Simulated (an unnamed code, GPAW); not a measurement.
Equation of state of TiRh3 under PBEsol

```
CELL_PARAMETERS angstrom
3.82200 0.00000 0.00000
0.00000 3.82200 0.00000
0.00000 0.00000 3.82200
ATOMIC_POSITIONS crystal
Rh 0.50000 0.50000 0.00000
Rh 0.50000 0.00000 0.50000
Rh 0.00000 0.50000 0.50000
Ti 0.00000 0.00000 0.00000
```

The cell was scaled at fixed shape and fractions and run with GPAW, PAW data sets generated for this functional, cutoff 600 eV; PBEsol, k mesh 7 × 7 × 7 on the cell of 4 atoms, fermi-dirac occupations of 0.05 eV, no spin polarisation, no spin-orbit coupling. Energies are those that the program minimises, any entropy of the smearing included. For a metal such a mesh isn't converged to the digits shown.

| V (Å³/atom) | energy over the lowest row (meV/atom) |
| --- | --- |
| 13.1202 | 30.30 |
| 13.3993 | 9.84 |
| 13.6785 | ? |
| 13.9576 | 0.00 |
| 14.2368 | 8.35 |
| 14.5159 | 24.24 |
| 14.7951 | 46.80 |

Question: Fit the third-order Birch-Murnaghan form, give V0, B0 and B′, and predict the energy left open.

Answer: With y = (V0/V)^(2/3), E = E0 + (9 V0 B0/16) [(y - 1)³ B′ + (y - 1)² (6 - 4y)]. Least squares through the rows shown give V0 = 13.8209 Å³/atom, E0 = -1.05 meV, B0 = 255.3 GPa (1 eV/Å³ = 160.218 GPa) and B′ = 4.90, with a largest miss of 0.01 meV. At V = 13.6785 the form with these constants gives 0.14 meV; the run gave 0.16 meV an atom. Other set-ups at this level, from all their volumes (Å³/atom, GPa): unnamed code, all-electron LAPW, scalar-relativistic: V0 13.720, B0 259.2.

Wall times with 4 atoms in the input: PBEsol equation of state in the unnamed code, 2 min on 2 threads of Arm Neoverse V1. The hosts were shared, so the times are rough. The unnamed code was a development build.
